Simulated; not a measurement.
Structure: a 7-atom cell of CdGa₂Te₄ (I-4) from a materials database, at its r2SCAN minimum. The symmetry is I-4 (No. 82, tetragonal); conventional cell a = 6.220 Å, c = 11.876 Å, 32.82 Å³ an atom. Cd is surrounded by 4 Te at 2.84 Å; Ga is surrounded by 4 Te at 2.65 Å; Ga is surrounded by 4 Te at 2.64 Å; Te is surrounded by 2 Ga at 2.64–2.65 Å and 1 Cd at 2.84 Å.

```xyz
7
Lattice="-3.1101 3.1101 5.9381 3.1101 -3.1101 5.9381 3.1101 3.1101 -5.9381" Properties=species:S:1:pos:R:3 pbc="T T T"
Cd    0.0000    0.0000    0.0000
Ga    3.1101    0.0000    2.9691
Ga    0.0000    0.0000    5.9381
Te    4.5200    1.5880   -1.6305
Te    1.5221    1.4098    7.5687
Te    1.5880    1.7003    1.6305
Te   -1.4098    1.5221    4.3076
```

4 runs of the program on this cell differ in the functional (and in the settings that go with it). Levels are in eV from each run's valence top; v1 is the last filled band, c1 the first empty one.

Run A, mean stress -0.1 GPa (compression positive):
```tsv
point	v2	v1	c1	c2
Γ	0.00	0.00	2.55	3.32
X	-0.56	-0.48	2.68	2.91
P	-0.74	-0.71	3.17	3.41
N	-1.09	-0.51	3.80	4.07
```

Run B, mean stress +0.7 GPa (compression positive):
```tsv
point	v2	v1	c1	c2
Γ	0.00	0.00	1.71	2.50
X	-0.52	-0.44	1.87	2.10
P	-0.70	-0.66	2.35	2.59
N	-1.03	-0.47	2.94	3.20
```

Run C, mean stress +1.3 GPa (compression positive):
```tsv
point	v2	v1	c1	c2
Γ	0.00	0.00	1.16	1.94
X	-0.49	-0.42	1.33	1.56
P	-0.66	-0.63	1.81	2.04
N	-0.99	-0.44	2.36	2.61
```

Run D, mean stress -0.3 GPa (compression positive):
```tsv
point	v2	v1	c1	c2
Γ	0.00	0.00	2.08	2.74
X	-0.53	-0.44	2.16	2.35
P	-0.70	-0.67	2.59	2.85
N	-1.05	-0.47	3.19	3.45
```

**Question.** Match the runs to PBE, r2SCANh, DDH-PBE0, PBE0.

**Answer.** A is PBE0, B is DDH-PBE0, C is PBE, D is r2SCANh. In order of the gap: PBE 1.16, DDH-PBE0 1.71, r2SCANh 2.08, PBE0 2.55 eV.

Calculated for a static, non-magnetic cell.

No spin-orbit coupling is included; it can move band edges with weight on the heavy atoms by tenths of an eV.

The program warns that its thresholds are loose for a hybrid's stress.

Time and hardware: 7 timed runs behind this (inputs of 7 atoms; 1 unconverged or failed) lasted 45 s to 6.2 min of wall time each (median 2.3 min), on 2 threads of AMD EPYC 7R13 (Zen 3), plus one NVIDIA H100 GPU for 3 of the runs. Among them: PBE band structure, 45 s on 2 threads; PBE relaxation, 76 s on 2 threads; PBE0 single point, 1.7 min on one NVIDIA H100 GPU, with 2 threads; r2SCANh single point, 2.3 min on one NVIDIA H100 GPU, with 2 threads; r2SCAN relaxation, 2.9 min on 2 threads. Each time covers all that its run computed. The hosts were shared, so the times are rough. The program was a development build.
